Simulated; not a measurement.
GeAs: changes ranked by their effect on the pressure

```yaml
crystal:
  lattice:
    - [-1.85750, 1.85750, 2.91600]
    - [1.85750, -1.85750, 2.91600]
    - [1.85750, 1.85750, -2.91600]
  atoms:
    - { symbol: Ge, position: [0.00000, 0.00000, 0.00000] }
    - { symbol: As, position: [0.41400, 0.41400, 0.00000] }
```

Atom numbers follow the list: Ge1, As2.

The conventional cell has a = 3.715 Å, b = 3.715 Å, c = 5.832 Å, α = 90.00°, β = 90.00°, γ = 90.00°. Ge (atom 1) is surrounded by 5 As at 2.41 to 2.67 Å. As (atom 2) is surrounded by 5 Ge at 2.41 to 2.67 Å.

The cell comes from COD entry 1528444, which wasn't checked; take it as a given geometry.

Theory: DFT, PBE, all-electron LAPW, scalar-relativistic.

The runs use a Γ-centred 13×13×15 k mesh, Fermi–Dirac smearing of 0.05 eV, basis error target 1 meV/atom, no spin polarisation; this mesh doesn't keep the crystal's whole symmetry, which leaves small spurious terms.

In this reference run the pressure is 3.6 GPa (positive in compression). Each change below is made alone, on the same k mesh, with fractional coordinates held unless an atom is moved; x, y and z are the Cartesian axes.

Q: One change shifts the pressure by -2.0 GPa. Which?
A. functional lda
B. volume scaled by 1.025
C. functional pbesol
D. z strained by +3 % at fixed volume
E. volume scaled by 0.975
F. functional r2scan

A: B. The others give: z strained by +3 % at fixed volume, +0.2 GPa; functional r2scan, -2.4 GPa; functional lda, -5.4 GPa; functional pbesol, -3.6 GPa; volume scaled by 0.975, +2.3 GPa.

Timing: 7 timed runs behind this (inputs of 2 atoms) took 1.8 to 14 min of wall time each (median 5.4 min), on one thread (processor not recorded). The program was a development build.
